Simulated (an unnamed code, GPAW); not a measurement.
# Fitting the PBEsol energy curve of MnAu

It takes space group Pm-3m (No. 221, cubic). Conventional cell: a = 3.208 Å, b = 3.208 Å, c = 3.208 Å, α = 90.00°, β = 90.00°, γ = 90.00°. Au (site symmetry m-3m) is surrounded by 8 Mn at 2.78 Å. Mn (site symmetry m-3m) has 8 Au at 2.78 Å as nearest neighbours.

The cell comes from a database or a generator and needn't be the stable form of this composition.

The cell was scaled at fixed shape and fractions and run with the unnamed code, all-electron LAPW, scalar-relativistic; PBEsol, k mesh 8 × 8 × 8 on the cell of 2 atoms, fermi-dirac occupations of 0.05 eV, collinear spin, ferromagnetic start, no spin-orbit coupling. Energies are those that the program minimises, any entropy of the smearing included. For a metal such a mesh isn't converged to the digits shown. The magnetic state is the one that the start led to, which needn't be the lowest.

| V (Å³/atom) | energy over the lowest row (meV/atom) |
| --- | --- |
| 15.5132 | 0.00 |
| 15.8433 | ? |
| 16.1734 | 6.74 |
| 16.5035 | 17.19 |
| 16.8335 | 31.51 |
| 17.1636 | 49.27 |
| 17.4937 | 70.22 |

**Question.** Fit the third-order Birch-Murnaghan form, give V0, B0 and B′, and predict the energy left open.

**Answer.** With y = (V0/V)^(2/3), E = E0 + (9 V0 B0/16) [(y - 1)³ B′ + (y - 1)² (6 - 4y)]. Least squares through the rows shown give V0 = 15.6247 Å³/atom, E0 = -0.32 meV, B0 = 126.2 GPa (1 eV/Å³ = 160.218 GPa) and B′ = 4.89, with a largest miss of 0.05 meV. At V = 15.8433 the form with these constants gives 0.85 meV; the run gave 0.76 meV an atom. Other set-ups at this level, from all their volumes (Å³/atom, GPa): GPAW, PAW data sets generated for this functional: V0 15.805, B0 134.5.

Wall-clock times with 2 atoms in the input: PBEsol equation of state in the unnamed code, 2.3 min on 2 threads on Arm Neoverse V1. The times give a sense of scale. The hosts were shared, and the unnamed code was a development build.
